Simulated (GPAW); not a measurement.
Runs of GPAW 26.7.0 on Al. The structure is cubic, space group Fm-3m (No. 225). Conventional cell: a = 4.050 Å, b = 4.050 Å, c = 4.050 Å, α = 90.00°, β = 90.00°, γ = 90.00°. Al (site symmetry m-3m) is surrounded by 12 Al at 2.86 Å. 

```tsv
task	level	potentials or basis	cell	k mesh	cutoff (eV)	smearing	maxiter	optimizer	fmax	max steps	convergence	mesh quality	gap on the mesh (eV)	pressure (GPa)	relaxed volume (Å³/atom)
single point	RPBE	the program's PAW data sets (release 1.2.1) made for this functional, pw	as given	11 × 11 × 11	600	gaussian 0.05 eV	150	-	-	-	-	not flagged	none	1.1	-
relaxation of cell and atoms	PBEsol+D4	PAW data sets generated in the run's folder for this functional, pw	relaxed	11 × 11 × 11	600	fermi-dirac 0.05 eV	150	FIRE	0.05 eV/Å	60	density=1e-05 forces=0.0001	not flagged	none	0.3	15.81
relaxation of cell and atoms	RPBE+D3(BJ)	the program's PAW data sets (release 1.2.1) made for this functional, pw	relaxed	11 × 11 × 11	600	fermi-dirac 0.05 eV	150	FIRE	0.02 eV/Å	40	density=1e-05 forces=0.0001	not flagged	none	-0.2	13.56
electrostatic potential	revPBE+D3(BJ)	the program's PAW data sets (release 1.2.1) made for this functional, pw	as given	11 × 11 × 11	600	methfessel-paxton 0.2 eV	150	-	-	-	-	not flagged	none	-5.6	-
relaxation of cell and atoms	BLYP+D4	PAW data sets generated in the run's folder for this functional, pw	relaxed	11 × 11 × 11	600	fermi-dirac 0.05 eV	150	FIRE	0.02 eV/Å	40	density=1e-05 forces=0.0001	not flagged	none	0.2	15.81
Fermi surface	r2SCAN	GPAW PAW data sets (gpaw-data 1.2.1), pw	as given	11 × 11 × 11	600	fermi-dirac 0.05 eV	150	-	-	-	-	not flagged	none	-3.3	-
relaxation of cell and atoms	BLYP+D3(BJ)	PAW data sets generated in the run's folder for this functional, pw	relaxed	11 × 11 × 11	600	fermi-dirac 0.05 eV	150	FIRE	0.02 eV/Å	40	density=1e-05 forces=0.0001	not flagged	none	0.2	(a)
G0W0 quasiparticle levels	LDA	the program's PAW data sets (release 1.2.1) made for this functional, pw	as given	7 × 7 × 7	450	fermi-dirac 0.05 eV	150	-	-	-	-	coarse	none	-	-
relaxation of cell and atoms	PBEsol+D3(BJ)	PAW data sets generated in the run's folder for this functional, pw	relaxed	11 × 11 × 11	600	fermi-dirac 0.05 eV	150	BFGS	0.05 eV/Å	60	density=1e-05 forces=0.0001	not flagged	none	0.3	(b)
relaxation of cell and atoms	RPBE+D4	the program's PAW data sets (release 1.2.1) made for this functional, pw	relaxed	11 × 11 × 11	600	fermi-dirac 0.05 eV	150	LBFGS	0.02 eV/Å	60	density=1e-05 forces=0.0001	not flagged	none	0.0	15.64
single point	LDA	the program's PAW data sets (release 1.2.1) made for this functional, pw	as given	9 × 9 × 9	450	fermi-dirac 0.05 eV	80	-	-	-	-	not flagged	none	-3.3	-
```

Alike in all rows: no spin polarisation.

Question: Estimate the missing entries.

Answer: (a) 15.47; (b) 15.58.

Caveats: some runs use coarse meshes; pairwise dispersion overbinds metals, which lowers pressure and volume (some runs); the real-space grid changes only in steps as the cell moves (some runs); the volume moved by over 15 % at a fixed basis, so the end points are rough (some runs); the volume moved by -18 % from the deposited cell, more than functionals usually miss (some runs); this smearing can pin the Fermi level at a band edge (some runs); the PAW data sets were made with another functional, which shifts forces and pressure a little (some runs); G0W0 is unreliable with partly filled bands (some runs).

A gap of «none» marks a metal or a gap under the smearing width.

Runs at the PBE level aren't shown here.

Timing: 11 timed runs behind this took 3.5 s to 5.3 min of wall time each (median 29 s), on one thread of Arm Neoverse V1 or Intel Xeon Platinum 8259CL (Skylake/Cascade Lake). Among them: LDA single point, 3.5 s; RPBE single point, 6.4 s; RPBE+D4 cell relaxation, 23 s; BLYP+D3(BJ) cell relaxation, 29 s; PBEsol+D4 cell relaxation, 40 s; RPBE+D3(BJ) cell relaxation, 58 s. The times give a sense of scale, and aren't a controlled comparison. The hosts were shared with other jobs, which can slow a run.
